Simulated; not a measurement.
Runs of the program on FeSb. It takes space group P6_3/mmc (No. 194, hexagonal). The conventional cell has a = 4.060 Å, b = 4.060 Å, c = 5.130 Å, α = 90.00°, β = 90.00°, γ = 120.00°. Sb (site symmetry -6m2) is surrounded by 6 Fe at 2.67 Å. Fe (site symmetry -3m) is surrounded by 2 Fe at 2.56 Å and 6 Sb at 2.67 Å.

```csv
task,level,spin,cell,k mesh,points for each segment of the path,mesh quality,gap on the mesh (eV),pressure (GPa),moment (μB)
relaxation of cell and atoms,RPBE,"collinear, ferromagnetic start",relaxed,8 × 8 × 5,-,not flagged,-,0.0,3.08
band structure,HSEsol,"collinear, ferromagnetic start",as given,4 × 4 × 3,4,coarse,none,6.9,5.81
band structure,RPBE,"collinear, ferromagnetic start",as given,8 × 8 × 5,14,not flagged,none,(c),3.10
band structure,HSE03,"collinear, ferromagnetic start",as given,4 × 4 × 3,4,coarse,none,11.2,(b)
band structure,PBEsol,"non-collinear, ferromagnetic start, SOC",as given,6 × 6 × 4,14,not flagged,none,-8.9,(a)
```

Alike in all rows: potentials or basis built-in PAW; cutoff (eV) 420; smearing fermi-dirac 0.05 eV.

Question: Estimate the missing entries.

Answer: (a) 3.05; (b) 5.86; (c) -0.8.

Caveats: some runs use coarse meshes; the PAW data sets come from PBE, with cores solved anew for the run's functional, which leaves a small shift of forces and pressure; spin-orbit coupling is left out, which moves the levels of the heavy elements (some runs); the thresholds are loose for stress (some runs); the magnetic or orbital state may not be the lowest (some runs); the plane-wave basis is chosen anew once the cell has moved, so the energies of steps on either side of that aren't comparable (some runs).

A k mesh can miss the band edges, and rows without SOC leave out spin-orbit coupling on Sb.

A gap of «none» marks a metal or a gap under the smearing width.

Wall times with 4 atoms in the input: RPBE band structure, 13 s; RPBE cell relaxation, 20 s; PBEsol band structure with spin-orbit coupling, 77 s; HSEsol band structure, 4.6 min; HSE03 band structure, 4.6 min. They ran on 2 threads of Intel Xeon 6975P-C (Granite Rapids) or Intel Xeon Platinum 8488C (Sapphire Rapids). Launch command: `dft run input.yaml --threads 2 --pin off --max-ram 5632MiB --backend cpu --events-out ev --progress --plain --runs-dir out`. Each time covers all that its run computed. The hosts were shared, so the times are rough. The program was a development build.
